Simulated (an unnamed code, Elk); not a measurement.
Re: eigenvalues along the path

```
Re
1.0
     0.00000    1.97500    1.97500
     1.97500    0.00000    1.97500
     1.97500    1.97500    0.00000
Re
1
Direct
  0.00000 0.00000 0.00000
```

The geometry is COD entry 1534939, unchecked; take it as a test cell.

No spin–orbit coupling, which matters for the heavy atoms here.

These are results of DFT, PBE, all-electron APW+lo, Dirac cores, scalar-relativistic bands in Elk 11.2.3 with local patches, not measurements.

Settings: a Γ-centred 12×12×12 k mesh, Fermi–Dirac smearing of 0.0816 eV, R·Kmax = 8 on the mean sphere radius, lmax = 10, no spin polarisation; the unnamed code's LAPW agrees with Elk's plain run of this crystal in finding no gap (where the two part, Elk's levels and gaps are left out).

Path points, in fractions of the reciprocal vectors: Γ (0.000, 0.000, 0.000), X (0.500, 0.000, 0.500), U (0.625, 0.250, 0.625), K (0.375, 0.375, 0.750), L (0.500, 0.500, 0.500), W (0.500, 0.250, 0.750). Levels in eV from the Fermi level; bands 12 to 18, counted from the lowest band of the run. The gap is zero.

```
# k(1/Å) point b12 b13 b14 b15 b16 b17 b18
0.000 Γ -9.82 -1.78 -1.78 -1.78 1.23 1.23 13.01
0.227 - -9.52 -2.05 -1.60 -1.60 0.89 1.33 13.60
0.454 - -8.66 -2.74 -1.06 -1.06 0.04 1.61 15.23
0.682 - -7.44 -3.60 -0.89 -0.19 -0.19 2.04 17.27
0.909 - -6.37 -4.41 -1.20 0.97 0.97 2.55 17.18
1.136 - -6.11 -5.05 -0.17 2.35 2.35 3.05 14.73
1.363 - -6.32 -5.46 1.61 3.42 3.67 3.67 12.60
1.591 X -6.44 -5.60 2.59 3.56 4.31 4.31 11.67
1.778 - -6.28 -5.45 1.55 3.19 4.18 5.52 10.35
1.966 - -5.87 -4.98 0.15 2.34 3.82 7.44 8.67
2.153 U -5.35 -4.29 -1.08 1.38 3.26 7.23 9.50
2.348 - -5.02 -4.03 -1.71 0.88 3.32 7.35 9.77
2.543 - -4.50 -3.77 -2.56 0.41 3.47 8.07 9.29
2.738 - -4.50 -3.77 -2.56 0.41 3.47 8.07 9.29
2.932 - -5.02 -4.03 -1.71 0.88 3.32 7.35 9.77
3.127 K -5.35 -4.29 -1.08 1.38 3.26 7.23 9.50
3.338 - -4.71 -3.66 -2.15 0.49 2.46 6.30 11.90
3.549 - -4.46 -3.30 -2.87 -0.12 1.57 5.89 11.90
3.760 - -5.22 -3.21 -2.60 -0.38 0.68 4.91 12.84
3.971 - -6.45 -3.20 -1.85 -0.30 -0.14 3.37 14.13
4.182 - -7.73 -2.90 -1.35 -0.83 0.06 2.03 14.95
4.393 - -8.82 -2.42 -1.35 -1.34 0.57 1.36 14.84
4.603 - -9.56 -1.97 -1.67 -1.63 1.03 1.22 13.52
4.814 Γ -9.82 -1.78 -1.78 -1.78 1.23 1.23 13.01
5.044 - -9.51 -1.98 -1.64 -1.64 1.12 1.12 13.60
5.274 - -8.67 -2.41 -1.36 -1.36 0.99 0.99 14.63
5.503 - -7.58 -2.60 -1.33 -1.33 1.35 1.35 13.23
5.733 - -6.81 -1.99 -1.60 -1.60 2.25 2.25 11.72
5.962 - -6.58 -1.86 -1.86 -0.65 3.20 3.20 10.24
6.192 L -6.56 -1.97 -1.97 0.14 3.60 3.60 9.37
6.379 - -6.35 -2.22 -1.79 -0.27 3.55 4.20 9.20
6.567 - -5.79 -2.83 -1.27 -1.07 3.39 5.46 8.80
6.754 - -4.99 -3.55 -1.86 -0.48 3.17 6.94 8.40
6.942 - -4.16 -4.12 -2.50 0.22 3.22 8.22 8.41
7.129 - -4.56 -3.38 -2.91 0.31 3.87 8.56 9.65
7.317 W -4.70 -3.06 -3.06 0.19 4.31 9.56 10.21
7.516 - -5.06 -4.14 -1.73 0.77 4.32 8.90 9.64
7.714 - -5.73 -4.94 -0.21 2.00 4.31 7.27 9.96
7.913 - -6.25 -5.43 1.43 3.12 4.31 5.52 10.70
8.112 X -6.44 -5.60 2.59 3.56 4.31 4.31 11.67
```

Wall-clock times: unnamed code, 32 s on one thread of AMD EPYC 7R43 (Zen 3). Time covers all that its run computed. Some hosts were shared, and the unnamed code was a development build.
